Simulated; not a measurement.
## ZrS2: competing structures

The calculation used DFT PBE, scalar-relativistic, plane waves, PAW. All cells share a 420 eV cutoff and Γ-centred k meshes spaced at most 0.3 Å⁻¹ (0.19 for metals, 2π included).

Temperature and zero-point effects are left out. Only the structures computed here compete, so a lower one can exist. For metals, differences of a few meV/atom aren't resolved. No dispersion correction is applied, so the spacing between layers, chains or molecules is poorly fixed, and with it the volume and density (ZrS2 P-3m1). No run is spin-polarised.

| # | started from | space group | atoms | V (Å³/atom) | ΔE (meV/atom) | gap on mesh (eV) |
| --- | --- | --- | --- | --- | --- | --- |
| 1 | database cell | P-3m1 (No. 164) | 3 | 26.5 | 0 | 1.14 |
| 2 | quartz type, changed | P3_221 (No. 154) | 9 | 33.2 | 307 | 2.08 |
| 3 | sites of a reported Ti2Pd cell | I4/mmm (No. 139) | 3 | 16.6 | 324 | 0.00 |
| 4 | a random cell | Imma (No. 74) | 6 | 21.1 | 539 | 0.00 |

The lowest structure: Space group P-3m1 (No. 164), trigonal, a = 3.685 Å, c = 6.758 Å. Zr is coordinated by 6 S at 2.57 Å; S has 3 Zr at 2.57 Å. Its energy against the elements is -1.565 eV/atom. The zero of energy is the lowest elemental structures computed at the same level; no fitted shifts are applied.

```
Zr S
1.0
     3.68521    0.00000    0.00000
    -1.84260    3.19148    0.00000
     0.00000    0.00000    6.75791
Zr S
1 2
Cartesian
  0.0000 0.0000 0.0000
  1.8426 1.0638 5.3096
  0.0000 2.1277 1.4483
```

The second: Space group P3_221 (No. 154), trigonal, a = 6.764 Å, c = 7.534 Å. Zr is coordinated by 4 S at 2.41–2.42 Å; S has 2 Zr at 2.41–2.42 Å.

Cost: 9 of the runs behind this (inputs of 2 to 32 atoms) needed 1.4 s to 5.6 min of wall time each (median 28 s), on 1 to 10 threads of Intel Xeon 6975P-C (Granite Rapids) or Intel Xeon Platinum 8259CL (Skylake/Cascade Lake), where recorded. Launch command of the longest: `dft run input.yaml --threads 1 --pin off --max-ram 2560MiB --backend cpu --events-out ev --progress --plain --runs-dir out`. Some hosts were shared, so the times are rough. The program was a development build.
